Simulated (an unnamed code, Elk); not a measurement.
## Where the states of K lie

Space group Im-3m (No. 229). a = 5.395 Å, b = 5.395 Å, c = 5.395 Å, α = 90.00°, β = 90.00°, γ = 90.00°
```json
{"atom": "K", "site": "2a", "symmetry": "m-3m", "x": "0.0000", "y": "0.0000", "z": "0.0000"}
```

The runs use the primitive cell with vectors (-2.698, 2.698, 2.698), (2.698, -2.698, 2.698), (2.698, 2.698, -2.698) Å, to which the k mesh refers.

The cell is the one relaxed in the Materials Project (mp-58), not relaxed further here; entries there can be hypothetical.

All numbers below come from DFT, PBE, all-electron APW+lo, Dirac cores, scalar-relativistic bands (Elk 11.2.3 with local patches).

Sampling and basis: a Γ-centred 9×9×9 k mesh, Fermi–Dirac smearing of 0.0816 eV, R·Kmax = 8 on the mean sphere radius, lmax = 10, no spin polarisation; local orbitals for empty d or f shells were added to the species files; the unnamed code's LAPW agrees with Elk's plain run of this crystal in finding no gap (where the two part, Elk's levels and gaps are left out).

States per eV and cell, averaged over 0.4 eV, from -2.1 to 3.9 eV, with energies (bin centres) from the Fermi level; empty bins are left out. The partial columns, the largest 4 alone, are parts inside the muffin-tin spheres by angular momentum, or the part between the spheres (interstitial), summed over atoms of an element.

```
E (eV)  total  interstitial   K d   K p   K s
  -2.0   0.11          0.10  0.00  0.00  0.01
  -1.6   0.30          0.28  0.00  0.00  0.01
  -1.2   0.43          0.41  0.00  0.01  0.02
  -0.8   0.55          0.52  0.00  0.01  0.02
  -0.4   0.68          0.63  0.01  0.01  0.02
   0.0   0.87          0.81  0.01  0.02  0.03
   0.4   1.04          0.97  0.02  0.02  0.03
   0.7   0.94          0.87  0.03  0.03  0.02
   1.1   1.24          1.14  0.05  0.04  0.01
   1.5   1.56          1.41  0.10  0.04  0.01
   1.9   1.34          1.19  0.12  0.03  0.01
   2.3   1.37          1.18  0.15  0.02  0.01
   2.7   1.75          1.47  0.24  0.03  0.02
   3.1   2.04          1.66  0.34  0.03  0.01
   3.4   1.68          1.34  0.30  0.03  0.01
   3.8   1.54          1.20  0.29  0.02  0.03
```

Which of the resolved shells contributes most within 0.3 eV of the Fermi level?

K s, with 3 % of all states there; K p follows with 2 %.

Wall times: unnamed code, 2.4 s on one thread of Arm Neoverse V1. The hosts were shared, and the unnamed code was a development build.
